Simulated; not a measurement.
Input deck for the program, then the block of the output on the nuclei.

The cell is a Materials Project structure (computed, not necessarily an observed phase), taken as it stands.

```yaml
crystal:
  lattice:
    - [3.5786148068, -3.627452, 0.0]
    - [3.5786148068, 3.627452, 0.0]
    - [-3.4299736061, 0.0, 6.1884323666]
  atoms:
    - { symbol: Al, position: [0.5, 0.5, 0.0] }
    - { symbol: Al, position: [0.5, 0.5, 0.5] }
    - { symbol: H, position: [0.7194, 0.2806, 0.25] }
    - { symbol: H, position: [0.2806, 0.7194, 0.75] }
    - { symbol: S, position: [0.130877, 0.869123, 0.25] }
    - { symbol: S, position: [0.869123, 0.130877, 0.75] }
    - { symbol: O, position: [0.195343, 0.179276, 0.349544] }
    - { symbol: O, position: [0.820724, 0.804657, 0.150456] }
    - { symbol: O, position: [0.804657, 0.820724, 0.650456] }
    - { symbol: O, position: [0.179276, 0.195343, 0.849544] }
    - { symbol: O, position: [0.258498, 0.76055, 0.083357] }
    - { symbol: O, position: [0.23945, 0.741502, 0.416643] }
    - { symbol: O, position: [0.741502, 0.23945, 0.916643] }
    - { symbol: O, position: [0.76055, 0.258498, 0.583357] }
    - { symbol: O, position: [0.584783, 0.415217, 0.25] }
    - { symbol: O, position: [0.415217, 0.584783, 0.75] }
kpoints:
  mp_grid: { grid: [5, 5, 4] }
scf:
  occupations: { method: fermi_dirac, width: 0.02 }
hamiltonian:
  xc: r2scan
  pseudopotentials: { kind: paw }
output:
  forces: true
  stress: true
  populations: true
  efg:
    quadrupole_moments_barn: { Al: 0.1466, H: 0.00285783, S: -0.0694, O: -0.02558 }
    contact_densities: true
```

```sh
dft run input.yaml --threads 1 --pin off --max-ram 2560MiB --backend cpu --events-out ev --progress --plain --runs-dir out
```

Of the output, the block on the nuclei alone is shown; the set-up, the SCF iterations, energies, forces and stress are cut. One atom of each set with nearly equal values is shown.

```
--- PAW observables at the nuclei: V_zz in 10²¹ V/m², potentials from the cell's mean, atoms counted from 1 ---
  atom   1  Al V_zz =    -2.981825   η = 0.3502   by run symmetry: allowed   C_q = -10.5699 MHz
            electrostatic potential = -1224.803466 V   contact ρ = 10059.162109 e/Å³
  atom   3  H  V_zz =    +3.851534   η = 0.1170   by run symmetry: allowed   C_q = +0.2661 MHz
            electrostatic potential = -38.175504 V   contact ρ = 2.883797 e/Å³
  atom   5  S  V_zz =    +1.392948   η = 0.9239   by run symmetry: allowed   C_q = -2.3375 MHz
            electrostatic potential = -1623.024169 V   contact ρ = 19723.481985 e/Å³
  atom   7  O  V_zz =   +15.290502   η = 0.1005   by run symmetry: allowed   C_q = -9.4575 MHz
            electrostatic potential = -619.751465 V   contact ρ = 2151.360233 e/Å³
  atom  11  O  V_zz =   +15.071111   η = 0.0817   by run symmetry: allowed   C_q = -9.3218 MHz
            electrostatic potential = -619.579840 V   contact ρ = 2151.148252 e/Å³
  atom  15  O  V_zz =   -12.626111   η = 0.9154   by run symmetry: allowed   C_q = +7.8095 MHz
            electrostatic potential = -620.273527 V   contact ρ = 2148.548737 e/Å³
```

Hardware: 1 thread of Arm Neoverse V2 (aarch64; 8 cores open to the job, memory cap 2.5 GiB, no GPU), a shared host with a load of 0.6 a core. Wall time 44 s, CPU time 44 s, peak memory 0.9 GiB.

At this cell the r2SCAN pressure is -5 GPa, so with r2SCAN the cell would shrink if it were relaxed. The entry's cell may itself be off. The largest force is 0.5 eV/Å, so the atoms aren't at the calculated equilibrium and relaxing them would move these values. With these PAW files V_zz is typically within 2 to 3 % of all-electron values, but misses above 10 % occur on Al.
